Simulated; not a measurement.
The system is EuMg2Sb2.

```
CELL_PARAMETERS angstrom
4.69500 0.00000 0.00000
-2.34750 4.06599 0.00000
0.00000 0.00000 7.72400
ATOMIC_POSITIONS crystal
Eu 0.00000 0.00000 0.00000
Sb 0.33333 0.66667 0.25290
Sb 0.66667 0.33333 0.74710
Mg 0.66667 0.33333 0.36920
Mg 0.33333 0.66667 0.63080
```

* Program: an electronic-structure code
* Task: relaxation of cell and atoms
* Functional: BLYP
* Dispersion: D3(BJ)
* Potentials or basis: built-in PAW
* Cutoff: 420 eV (not typed: the program's choice for these potentials)
* k mesh: 7 × 7 × 4
* Occupations: fermi-dirac, width 0.05 eV
* Spin: collinear spin, ferromagnetic start
* Starting moments: [7.0, 0.0, 0.0, 0.0, 0.0] μB

At the start: volume 29.49 Å³/atom.

Task: Where does the relaxation end?

Result: It ends after 5 steps and the volume is 27.62 Å³/atom (-6.3 %); space group P-3m1 (No. 164, to 0.05 Å); moment 7.00 μB per cell.

Step by step:
```
step  energy change (eV)  largest force (eV/Å)  volume (Å³)
   1              0.0000                0.0456       147.45
   2             -0.0783                0.0609       136.73
   3             -0.0824                0.0089       138.24
   4             -0.0825                0.0037       138.09
   5             -0.0801                0.0039       138.09
```

Final structure:
```yaml
crystal:
  lattice:
    - [4.61197, 0.00000, 0.00000]
    - [-2.30599, 3.99408, 0.00000]
    - [0.00000, 0.00000, 7.49671]
  atoms:
    - { symbol: Eu, position: [0.00000, 0.00000, 0.00000] }
    - { symbol: Sb, position: [0.33333, 0.66667, 0.25025] }
    - { symbol: Sb, position: [0.66667, 0.33333, 0.74975] }
    - { symbol: Mg, position: [0.66667, 0.33333, 0.36943] }
    - { symbol: Mg, position: [0.33333, 0.66667, 0.63057] }
```

Caveat: the plane-wave basis is chosen anew once the cell has moved, so the energies of steps on either side of that aren't comparable; a cell with one magnetic atom can't hold antiferromagnetic order, which such compounds often take; without U or exact exchange the f levels are misplaced, which can close gaps and shift moments and volumes; the PAW data sets come from PBE, with cores solved anew for the run's functional, which leaves a small shift of forces and pressure.

Timing: the BLYP+D3(BJ) cell relaxation behind this (5 atoms in its input) needed 64 s on 2 threads of Intel Xeon 6975P-C (Granite Rapids), with a peak memory of 0.69 GiB. The command was `dft run input.yaml --threads 2 --pin off --max-ram 5632MiB --backend cpu --events-out ev --progress --plain --runs-dir out`. The host was shared, so the time is rough. The program was a development build.
